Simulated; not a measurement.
Crystal: Ti2CN.

```
CELL_PARAMETERS angstrom
1.51362 0.87389 4.95553
-1.51362 0.87389 4.95553
0.00000 -1.74778 4.95553
ATOMIC_POSITIONS crystal
Ti 0.25077 0.25077 0.25077
Ti 0.74923 0.74923 0.74923
N 0.50000 0.50000 0.50000
C 0.00000 0.00000 0.00000
```

The cell comes from a database or a generator and needn't be the stable form of this composition.

| Quantity | Value |
| --- | --- |
| Program | unnamed code |
| Task | relaxation of cell and atoms |
| Functional | HSE06 |
| Potentials or basis | built-in PAW |
| Cutoff | 420 eV (not typed: the program's choice for these potentials) |
| k mesh | 6 × 6 × 6 |
| Occupations | fermi-dirac, width 0.05 eV |
| Spin | no spin polarisation |

At the start: volume 9.83 Å³/atom.

Where does the relaxation end?

It ends after 8 steps and the volume is 9.63 Å³/atom (-2.0 %); space group R-3m (No. 166, to 0.05 Å).

Step by step:
```csv
step,energy change (eV),largest force (eV/Å),volume (Å³)
1,0.0000,0.0705,39.33
2,-0.0163,0.0325,38.60
3,-0.0166,0.0101,38.53
4,-0.0166,0.0008,38.53
5,-0.0166,0.0001,38.53
6,-0.0151,0.0001,38.53
7,-0.0151,0.0000,38.52
8,-0.0151,0.0000,38.52
```

Final structure:
```cif
data_structure
_symmetry_space_group_name_H-M 'P 1'
_symmetry_Int_Tables_number 1
_cell_length_a 5.2189
_cell_length_b 5.2189
_cell_length_c 5.2189
_cell_angle_alpha 33.479
_cell_angle_beta 33.479
_cell_angle_gamma 33.479
_cell_volume 38.52
loop_
_atom_site_label
_atom_site_type_symbol
_atom_site_fract_x
_atom_site_fract_y
_atom_site_fract_z
_atom_site_occupancy
Ti1 Ti 0.25082 0.25082 0.25082 1
Ti2 Ti 0.74918 0.74918 0.74918 1
N1 N 0.50000 0.50000 0.50000 1
C1 C 0.00000 0.00000 0.00000 1
```

Caveat: the k mesh is coarse (spacing up to 0.41 Å⁻¹), so the values aren't converged, least of all with exact exchange; the plane-wave basis is chosen anew once the cell has moved, so the energies of steps on either side of that aren't comparable; the pressure holds a Pulay correction of +0.3 GPa for the finite cutoff; the PAW data sets come from PBE, with cores solved anew for the run's functional, which leaves a small shift of forces and pressure.

Run time: the HSE06 cell relaxation behind this (4 atoms in its input) took 3.3 min of wall time on one NVIDIA H100 GPU, with 2 threads of AMD EPYC 7R13 (Zen 3). The host was shared, so the time is rough. The program was a development build.
